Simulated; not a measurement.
GeSe:

```
Se Ge
1.0
    10.79000    0.00000    0.00000
     0.00000    3.82000    0.00000
     0.00000    0.00000    4.38000
Se Ge
4 4
Direct
  0.14800 0.25000 0.50300
  0.64800 0.25000 0.99700
  0.35200 0.75000 0.00300
  0.85200 0.75000 0.49700
  0.87900 0.25000 0.10600
  0.37900 0.25000 0.39400
  0.62100 0.75000 0.60600
  0.12100 0.75000 0.89400
```

Base run:

* Program: an electronic-structure code
* Functional: LDA
* Potentials or basis: built-in PAW
* Cutoff: 420 eV (not typed: the program's choice for these potentials)
* k mesh: 3 × 7 × 6
* Occupations: fermi-dirac, width 0.05 eV
* Spin: no spin polarisation

Its results: band gap on the k mesh 0.58 eV, indirect (least direct gap 0.69 eV); pressure -1.7 GPa; largest force 0.163 eV/Å.

Task: After a change of settings the same cell gave: band gap on the k mesh 0.58 eV, indirect (least direct gap 0.68 eV); pressure -0.1 GPa; largest force 0.200 eV/Å. Which change was it?
A. functional from LDA to BLYP
B. functional from LDA to PBE; occupations from fermi-dirac, width 0.05 eV to gaussian, width 0.013 eV
C. functional from LDA to r2SCAN; cutoff from 420 eV (not typed: the program's choice for these potentials) to 500 eV (not typed: the program's choice for these potentials)
D. functional from LDA to PBEsol

Result: D.

PBEsol binds less tightly than LDA, so the same cell stands under more pressure.

Caveats: the PAW data sets come from PBE, with cores solved anew for the run's functional, which leaves a small shift of forces and pressure.

Wall-clock times with 8 atoms in the input: PBE single point (3 runs), 7 to 11 s each; BLYP band structure, 18 s; PBEsol band structure, 21 s; LDA band structure, 28 s; r2SCAN band structure, 43 s. They ran on 4 threads of Intel Xeon at 2.7 GHz. This isn't a like-for-like benchmark. The hosts were shared, so the times are rough. The program was a development build.
